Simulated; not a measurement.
Runs of the program on CrBr2. The structure is monoclinic, space group C2/m (No. 12). Conventional cell: a = 7.489 Å, b = 3.662 Å, c = 6.507 Å, α = 90.00°, β = 96.41°, γ = 90.00°. Br (site symmetry m) is surrounded by 2 Cr at 2.55 Å. Around Cr (site symmetry 2/m) lie 4 Br at 2.55 Å. The cell is a database's computed one.

```tsv
cell	target pressure (GPa)	gap on the mesh (eV)	pressure (GPa)	moment (μB)
relaxed	0	0.93	0.0	4.00
relaxed to 2 GPa	2	0.67	2.0	4.00
relaxed to 30 GPa	30	none	30.0	(b)
relaxed to 20 GPa	20	none	20.0	4.00
relaxed to 10 GPa	10	(a)	10.0	4.00
relaxed to 5 GPa	5	0.44	5.0	4.00
```

Alike in all rows: task relaxation of cell and atoms; level r2SCAN; potentials or basis built-in PAW; spin collinear, ferromagnetic start; k mesh 8 × 8 × 4; cutoff (eV) 500; smearing fermi-dirac 0.05 eV.

Question: Fill in the values left out.

Answer: (a) 0.17; (b) 3.99.

Caveats: the magnetic or orbital state may not be the lowest; the plane-wave basis is chosen anew once the cell has moved, so the energies of steps on either side of that aren't comparable; the PAW data sets come from PBE, with cores solved anew for the run's functional, which leaves a small shift of forces and pressure; semilocal functionals often make such compounds metallic where correlation or magnetic order opens a gap, which also shifts bond lengths (some runs).

A k mesh can miss the band edges, and the runs leave out spin-orbit coupling on Br.

A gap of «none» marks a metal or a gap under the smearing width.

Timing: 6 timed runs behind this (r2SCAN cell relaxation; inputs of 3 atoms) took 1.8 to 4.3 min of wall time each (median 3.1 min), on 2 threads of Arm Neoverse V2. Launch command: `dft run input.yaml --threads 2 --pin off --max-ram 5632MiB --backend cpu --events-out ev --progress --plain --runs-dir out`. The hosts were shared with other jobs. The program was a development build.
